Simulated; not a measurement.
SCF settings study, MgO

MgO is taken as an experimental structure (space group Fm-3m), 2 atoms in the cell. Source: COD entry 9006755; it may be a high-temperature, high-pressure or metastable form.

```yaml
crystal:
  lattice:
    - [0.00000, 2.12850, 2.12850]
    - [2.12850, 0.00000, 2.12850]
    - [2.12850, 2.12850, 0.00000]
  atoms:
    - { symbol: Mg, position: [0.00000, 0.00000, 0.00000] }
    - { symbol: O, position: [0.50000, 0.50000, 0.50000] }
```

Numbers behind element symbols give the atom's place in this list.

These are results of DFT, PBE, PAW, plane waves, scalar-relativistic, not measurements.

```
Plane-wave cutoff : 420 eV
k-point mesh      : 9×9×9 (Γ-centred)
Occupations       : Fermi–Dirac smearing, 0.05 eV
Valence electrons : 16
Spin              : off
```

The starting density is a sum of atomic densities corrected by a trained network, so it is already close to self-consistency.

Gaps of semilocal functionals run low against measured ones.

Launched as:
```sh
dft run input.yaml --threads 2 --pin off --max-ram 5120MiB --backend cpu --events-out ev --progress --plain --runs-dir out
```

Machine: 2 threads of Arm Neoverse V1 (shared host).

One run per row. The search for lower states is off throughout, and rows that name a mixer don't switch to direct minimisation unless they say so. “A, then B” is a new run with the settings A changed by B. Counts include iterations that the program adds to test a close or to solve more bands, and some failed runs stop two short of their limit.

| settings | iteration limit | outcome | wall time (s) | result against the default run |
| --- | --- | --- | --- | --- |
| default SCF settings | default | converged in 6 iterations | 1.2 | reference |
| cold smearing, width 0.8 eV | 80 | converged in 6 iterations | 0.55 | free energy unchanged, zero-width estimate unchanged, the program narrowed the width to 0.66 eV on its way |
| linear mixing, β 0.7, no preconditioner | 80 | not converged after 80 iterations | 3.1 | diverges |
| linear mixing, β 0.7, no preconditioner, then β lowered to 0.175 | 80 | converged in 12 iterations | 0.58 | the same free energy |
| linear mixing, β 0.7, no preconditioner, then mixing history raised to 8 | 80 | converged in 5 iterations | 0.47 | the same free energy |
| linear mixing, β 0.7, no preconditioner, then Kerker preconditioner added | 80 | converged in 5 iterations | 0.45 | the same free energy |
| linear mixing, β 0.7, no preconditioner, then a switch to direct minimisation allowed after 20 iterations, with a limit of 80 | 80 | converged in 23 iterations | 1.3 | the same free energy |
| k-point mesh 5x5x5 | 80 | converged in 6 iterations | 0.89 | free energy shifted by +1.0 meV/atom |
| Fermi–Dirac width 0.0005 eV, no switch to direct minimisation | 80 | converged in 6 iterations | 0.49 | free energy unchanged, zero-width estimate unchanged |
| direct minimisation | 150 | converged in 3 iterations | 1.2 | the same free energy |
| cold smearing, width 2.0 eV | 80 | converged in 11 iterations | 0.75 | free energy unchanged, zero-width estimate unchanged, the program narrowed the width to 0.65 eV on its way |
| iteration limit 8 | 8 | converged in 4 iterations | 0.64 | the same free energy |
| density-residual threshold 1e-11 eV | default | converged in 9 iterations | 0.55 | the same free energy |
| fixed occupations | 80 | converged in 6 iterations | 0.46 | free energy unchanged, zero-width estimate unchanged |

With the default settings (MSR1 mixing, preconditioner none) the run converges, with a gap of 4.44 eV on the k-mesh. At the default threshold and band count the same state takes 3 iterations at best (“direct minimisation”) and 23 at worst (“linear mixing, β 0.7, no preconditioner, then a switch to direct minimisation allowed after 20 iterations, with a limit of 80”). 1 of 14 runs gave no result.
